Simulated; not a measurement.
# PIr2: properties at the relaxed cell

An exercise on one series of results from a longer session: the logs are not shown, and one member is left open.

Program: an electronic-structure code. Level of theory: DFT r2SCAN, scalar-relativistic, plane waves, PAW. These are calculated values, not measurements.

1 further run of the same task is left out (set aside as unsound or not needed).

## Starting point

The structure is cubic, space group Fm-3m (No. 225). The conventional cell has a = 5.548 Å, b = 5.548 Å, c = 5.548 Å, α = 90.00°, β = 90.00°, γ = 90.00°. P (site symmetry m-3m) has 8 Ir at 2.40 Å in its first shell of neighbours. Ir (site symmetry -43m) is surrounded by 4 P at 2.40 Å.

Structure file:

```cif
data_structure
_symmetry_space_group_name_H-M 'Fm-3m'
_symmetry_Int_Tables_number 225
_cell_length_a 5.5477
_cell_length_b 5.5477
_cell_length_c 5.5477
_cell_angle_alpha 90.000
_cell_angle_beta 90.000
_cell_angle_gamma 90.000
_cell_volume 170.74
loop_
_atom_site_label
_atom_site_type_symbol
_atom_site_symmetry_multiplicity
_atom_site_Wyckoff_symbol
_atom_site_fract_x
_atom_site_fract_y
_atom_site_fract_z
_atom_site_occupancy
P1 P 4 a 0.00000 0.00000 0.00000 1
Ir1 Ir 8 c 0.25000 0.75000 0.75000 1
```

This cell was relaxed beforehand with the same method: volume 14.23 Å³/atom, gap on the mesh none (metal).

The first run:

input.yaml

```yaml
crystal:
  lattice:
    - [0.0, 2.7738467636, 2.7738467636]
    - [2.7738467636, 0.0, 2.7738467636]
    - [2.7738467636, 2.7738467636, 0.0]
  atoms:
    - { symbol: P, position: [0.0, 0.0, 0.0] }
    - { symbol: Ir, position: [0.25, 0.25, 0.25] }
    - { symbol: Ir, position: [0.75, 0.75, 0.75] }
basis:
  ecutwfc: 500
kpoints:
  mp_grid: { grid: [14, 14, 14] }
  band_path:
    path:
      - [[0.0, 0.0, 0.0], [0.5, 0.0, 0.5], [0.625, 0.25, 0.625]]
      - [[0.375, 0.375, 0.75], [0.0, 0.0, 0.0], [0.5, 0.5, 0.5], [0.5, 0.25, 0.75], [0.5, 0.0, 0.5]]
    npoints: 14
hamiltonian:
  xc: r2scan
scf:
  occupations: { method: gaussian, width: 0.1 }
  n_extra_bands: 7
output:
  forces: true
  stress: true
  eigenvalues: true
  populations: true
  dos: { projected: true, de: 0.02, nscf_kmesh: { grid: [21, 21, 21] } }
  bader: true
  write_density: true
  write_potential: true
  elf: true
  volumetric_format: npy
```

Command:

```
$ dft run input.yaml --threads 1 --pin off --max-ram 2560MiB --backend cpu --events-out ev --progress --plain --runs-dir out
```

Among the steps run: Bands, states and charges; The cell as listed, for comparison; Point at V/V0 = 0.97; The cell scaled to 1.03 of its volume; The cell scaled to 0.94 of its volume; Point at V/V0 = 1.06; The cell scaled to 0.91 of its volume; Volume × 1.10; The cell scaled to 0.88 of its volume.

One of the session's tables, all rows but one given; the rest of the session is left out.

It belongs to the step «Fit of the equation of state». 

```
volume (Å³/atom)  energy above the lowest point (meV/atom)  pressure (GPa)
          12.521                                     247.4           52.61
          12.948                                         ?               ?
          13.375                                      54.3           21.70
          13.802                                      12.7            9.89
          14.228                                       0.0           -0.01
          14.655                                      11.4           -8.28
          15.082                                      43.0          -15.19
          15.651                                     110.8          -22.63
```

**Question.** Estimate the row for volume (Å³/atom) = 12.948.

Worked estimate for «energy above the lowest point (meV/atom)». A straight line through the neighbours (12.521, 247.4) and (13.375, 54.3) gives 247.4 + (54.3 − 247.4) × (12.948 − 12.521) / (13.375 − 12.521) = 150.9; a parabola fitted to 3 rows on both sides gives 132.5.

As computed: energy above the lowest point (meV/atom): 130.3; pressure (GPa): 35.79. In «energy above the lowest point (meV/atom)» the line misses by +20.6 and the parabola by +2.2.

Wall-clock times with 3 atoms in the input, where recorded: r2SCAN single point (9 runs), 10 to 52 s each; r2SCAN cell relaxation, 42 s. They ran on one thread of Arm Neoverse V1 or Arm Neoverse V2. The times give a sense of scale, and aren't a controlled comparison. The hosts were shared, so the times are rough. The program was a development build.
